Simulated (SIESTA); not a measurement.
Zn: equation of state with PBEsol

Zn:

```
CELL_PARAMETERS angstrom
2.67000 0.00000 0.00000
-1.33500 2.31229 0.00000
0.00000 0.00000 4.96600
ATOMIC_POSITIONS crystal
Zn 0.66667 0.33333 0.75000
Zn 0.33333 0.66667 0.25000
```

```json
{"Program": "SIESTA 5.4.2", "Task": "equation of state", "Functional": "PBEsol", "Potentials or basis": "PseudoDojo 0.4 standard (PBEsol files)", "Basis": "DZP (energy shift 0.003 Ry; two zetas on semicore shells)", "Grid cutoff": "800 Ry", "Energy shift": "0.003 Ry", "k mesh": "11 × 11 × 6", "Occupations": "fermi-dirac, width 0.05 eV", "Spin": "no spin polarisation"}
```

```json
{
  "Equilibrium volume": "14.05 Å³/atom (rough: see the caveat)",
  "Bulk modulus at fixed shape and positions": "134 GPa (rough)"
}
```

Energy against volume, from the lowest point:
| volume (Å³/atom) | energy (meV/atom) |
| --- | --- |
| 14.410 | 0.00 |
| 14.716 | 8.10 |
| 15.023 | 19.52 |
| 15.330 | 35.17 |
| 15.636 | 52.94 |
| 15.943 | 71.90 |
| 16.249 | 94.17 |

All runs of the series together: 110 s on 1 thread of Arm Neoverse V2 (shared host).

Caveat: the minimum lies near or beyond the end of the volumes run; short orbitals over semicore shells can move pressures by several GPa; the cell was scaled at fixed shape and fractional positions, which overstates the stiffness of a crystal with free parameters, most of all of layers and chains; the basis of atomic orbitals isn't converged, which shifts pressures, moduli and gaps.
